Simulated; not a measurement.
## Levels of theory for MgO (Fm-3m)

What experiment reports for this phase, and the runs try to reproduce:
- lattice constant a: 4.212 Å (cubic lattice constant; quoted experiment; literature value, temperature not stated; quoted in “Infrared Optical Properties of Ferropericlase (Mg1-xFexO): Experiment and Theory”, 2007, arxiv:0704.2267)
- band gap: 7.83 eV (direct gap at Gamma, low temperature; Literature low-temperature value quoted in the theory part; exact temperature and method not stated; quoted in “The Band-Gap Studies of Short-Period CdO/MgO Superlattices”, 2021, pmc:8035356)
- ε∞: 2.95 ± 0.1 (high-frequency dielectric constant; 295 K; infrared reflectance, oscillator fit; “Infrared Optical Properties of Ferropericlase (Mg1-xFexO): Experiment and Theory”, 2007, arxiv:0704.2267)
- infrared mode: 49.1 meV (TO phonon at Gamma, dominant Lorentz oscillator; 300 K; infrared spectroscopic ellipsometry, two-Lorentz fit; Oscillator parameter from a two-Lorentz fit (form taken from literature) to the authors' single-crystal ellipsometry data; “Mid-infrared optical properties of non-magnetic-metal/CoFeB/MgO heterostructures”, 2023, arxiv:2309.02981)

The calculated numbers come from an electronic-structure code. Calculated for a static, non-magnetic cell.

A 2-atom cell of MgO started from a crystallographic database, relaxed with r2SCAN. It is cubic, Fm-3m (No. 225); conventional cell a = 4.204 Å, 9.29 Å³ an atom. Mg is surrounded by 6 O at 2.10 Å; O is surrounded by 6 Mg at 2.10 Å.

```xyz
2
Lattice="0.0000 2.1022 2.1022 2.1022 0.0000 2.1022 2.1022 2.1022 0.0000" Properties=species:S:1:pos:R:3 pbc="T T T"
Mg    0.0000    0.0000    0.0000
O     2.1022    2.1022    2.1022
```

On this one geometry the levels give:
```
                                    level    k mesh  gap (eV)    kind     edges  least direct gap (eV)        rough cost
                                      LDA  10×10×10      4.71  direct         Γ                   4.71  1.2 core-seconds
                                      PBE  10×10×10      4.80  direct         Γ                   4.80  1.4 core-seconds
                                   r2SCAN  10×10×10      5.68  direct         Γ                   5.68  2.5 core-seconds
                                  r2SCANh     8×8×8      6.55  direct         Γ                   6.55   50 core-seconds
                                    HSE06     8×8×8      6.54  direct         Γ                   6.54   30 core-seconds
                                 DDH-PBE0     8×8×8      7.92  direct         Γ                   7.92   40 core-seconds
                                     PBE0     8×8×8      7.28  direct         Γ                   7.28   30 core-seconds
                             Hartree-Fock     8×8×8     15.70  direct         Γ                  15.70   40 core-seconds
 G0W0@PBE (55 empty bands, 120 eV, 6×6×6)     6×6×6      7.13       –  Γ (mesh)                      –   13 core-seconds
G0W0@PBE (137 empty bands, 220 eV, 6×6×6)     6×6×6      7.35       –  Γ (mesh)                      –   50 core-seconds
```
PBE: smearing of 0.02 eV; the others have fixed occupations.
Wave cutoffs: 420 eV, 500 eV (r2SCAN, r2SCANh).
The G0W0 gap is PBE's gap over the path plus the quasiparticle shift read on the mesh. The G0W0 figures hold for the stated bands, cutoff and mesh and aren't extrapolated.
Costs come from shared machines and give only the order; PBE's includes the band path. The runs had 2 threads of Arm Neoverse V1 (shared host).

The HSE06 gap is direct at Γ: 6.54 eV.

r2SCAN covers 51 % of the step from PBE to HSE06, while HSE06 needs about 14 times r2SCAN's cost (on a coarser mesh). Among these functionals the gap stays direct.

On the PBEsol cell (a = 4.214 Å), with PBEsol: The optical mode at Γ lies at 388 cm⁻¹ without the longitudinal term. With the long-range field the highest mode reaches 692 cm⁻¹. The clamped-ion dielectric constant comes out as 3.25 in all directions. With the ions relaxed, ε⁰ is 10.4 in all directions. Born charges, averaged over directions: Mg +1.98, O -1.98 e.

Set against measured values:
- Lattice constant a, measured 4.212 Å: PBE 4.254 (+1.0 %), r2SCAN 4.204 (-0.2 %), PBEsol 4.214 (+0.1 %), LDA 4.159 (-1.3 %), HSE06 4.201 (-0.2 %).
- Gap, measured 7.83 eV (direct): LDA 4.71 (-3.12), PBE 4.80 (-3.03), r2SCAN 5.68 (-2.15), r2SCANh 6.55 (-1.28), HSE06 6.54 (-1.29), DDH-PBE0 7.92 (+0.09), PBE0 7.28 (-0.55), Hartree-Fock 15.70 (+7.87), G0W0@PBE (137 empty bands, 220 eV, 6×6×6) 7.35 (-0.48) eV.
- ε∞, measured 2.95: r2SCAN gives 3.00 in all directions.
- ε∞, measured 2.95: PBE gives 3.20 in all directions.
- ε∞, measured 2.95: PBEsol gives 3.25 in all directions.
- Infrared mode at 396 cm⁻¹ (TO phonon at Gamma, dominant Lorentz oscillator): the nearest PBEsol mode at Γ lies at 388 cm⁻¹ (-2.1 %).
The calculated lattice is static; the measured one holds thermal expansion and zero-point motion. Measured gaps include zero-point and thermal shifts, optical ones also the exciton binding, and spin-orbit coupling, which these levels lack. Reports marked as nanostructured, strained, doped, implanted or mixed samples, and transport gaps, were set aside. Modes are paired by degeneracy and infrared activity, where the label gives them, and frequency; they are harmonic.

The meshes of the hybrids are coarse, so their gaps aren't converged to the digits shown.
